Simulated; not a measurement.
ZrO: eigenvalues along the path

```
Zr O
1.0
     0.00000    2.31000    2.31000
     2.31000    0.00000    2.31000
     2.31000    2.31000    0.00000
Zr O
1 1
Direct
  0.00000 0.00000 0.00000
  0.50000 0.50000 0.50000
```

Atoms are numbered in the order listed.

The geometry is COD entry 9008779, unchecked; take it as a test cell.

All numbers below come from an electronic-structure code, DFT, PBE, all-electron LAPW, Dirac equation with spin-orbit coupling.

Numerical set-up: a Γ-centred 11×11×11 k mesh, Fermi–Dirac smearing of 0.03 eV, basis error target 1 meV/atom, no spin polarisation.

Path points, in fractions of the reciprocal vectors: Γ (0.000, 0.000, 0.000), X (0.500, 0.000, 0.500), U (0.625, 0.250, 0.625), K (0.375, 0.375, 0.750), L (0.500, 0.500, 0.500), W (0.500, 0.250, 0.750). Levels in eV from the Fermi level, one of each degenerate spinor pair; bands 27 to 41, counted from the lowest band of the run. The gap is zero.

```
# k(1/Å) point b27 b29 b31 b33 b35 b37 b39 b41
0.000 Γ -21.70 -5.99 -5.92 -5.92 -1.04 -1.04 -0.97 -0.83
0.272 - -21.51 -6.81 -6.09 -6.04 -1.45 -0.52 -0.46 -0.31
0.544 - -21.20 -7.90 -6.27 -6.21 -2.37 0.42 0.78 0.83
0.816 - -21.16 -8.07 -6.34 -6.26 -3.25 1.27 2.04 2.25
1.088 - -21.39 -7.46 -6.30 -6.21 -3.84 1.93 2.53 3.33
1.360 X -21.52 -7.04 -6.26 -6.17 -4.04 2.07 2.73 3.69
1.456 - -21.50 -7.04 -6.34 -6.23 -3.93 2.12 2.81 3.56
1.552 - -21.44 -7.05 -6.57 -6.37 -3.62 2.25 3.02 3.18
1.648 - -21.34 -7.08 -6.89 -6.56 -3.18 2.42 2.71 3.34
1.745 - -21.22 -7.27 -7.07 -6.78 -2.63 2.21 2.61 3.19
1.841 U -21.09 -7.62 -7.10 -7.00 -2.01 1.73 2.73 2.93
2.007 - -21.02 -7.81 -7.15 -7.07 -1.53 1.08 2.73 3.06
2.174 - -20.97 -7.94 -7.19 -7.10 -0.78 0.13 2.68 3.28
2.341 - -20.97 -7.94 -7.19 -7.10 -0.78 0.13 2.68 3.28
2.507 - -21.02 -7.81 -7.15 -7.07 -1.53 1.08 2.73 3.06
2.674 K -21.09 -7.62 -7.10 -7.00 -2.01 1.73 2.73 2.93
2.962 - -20.75 -8.43 -7.56 -7.06 0.04 0.45 1.86 2.70
3.251 - -20.71 -8.55 -7.64 -6.86 -0.49 0.75 1.26 2.12
3.539 - -21.02 -7.86 -7.18 -6.48 -1.01 -0.19 0.81 1.00
3.828 - -21.48 -6.68 -6.40 -6.10 -1.10 -0.81 -0.44 -0.12
4.116 Γ -21.70 -5.99 -5.92 -5.92 -1.04 -1.04 -0.97 -0.83
4.352 - -21.55 -6.42 -6.21 -6.17 -1.01 -0.81 -0.76 -0.28
4.587 - -21.17 -7.40 -6.77 -6.74 -0.84 -0.17 -0.13 0.97
4.823 - -20.74 -8.37 -7.33 -7.32 -0.37 0.72 0.77 2.29
5.058 - -20.42 -9.05 -7.72 -7.71 0.32 1.59 1.65 3.13
5.294 L -20.30 -9.29 -7.86 -7.85 0.71 1.96 2.04 3.30
5.486 - -20.38 -9.14 -7.79 -7.77 0.64 1.38 2.05 3.71
5.679 - -20.57 -8.74 -7.62 -7.56 0.36 0.54 2.31 3.61
5.871 - -20.81 -8.26 -7.37 -7.29 -0.09 -0.04 2.82 3.09
6.063 - -21.00 -7.88 -7.16 -7.05 -0.43 -0.38 2.58 3.45
6.256 W -21.07 -7.74 -7.07 -6.96 -0.54 -0.51 2.39 3.74
6.392 - -21.11 -7.61 -7.08 -6.90 -1.53 0.52 2.37 3.74
6.528 - -21.23 -7.27 -7.07 -6.75 -2.45 1.56 2.33 3.74
6.664 - -21.37 -7.07 -6.80 -6.53 -3.24 2.25 2.54 3.38
6.800 - -21.48 -7.04 -6.40 -6.30 -3.82 2.15 2.89 3.36
6.936 X -21.52 -7.04 -6.26 -6.17 -4.04 2.07 2.73 3.69
```

The run behind this (2 atoms in its input) took 86 s (wall time) on one thread (processor not recorded). The program was a development build.
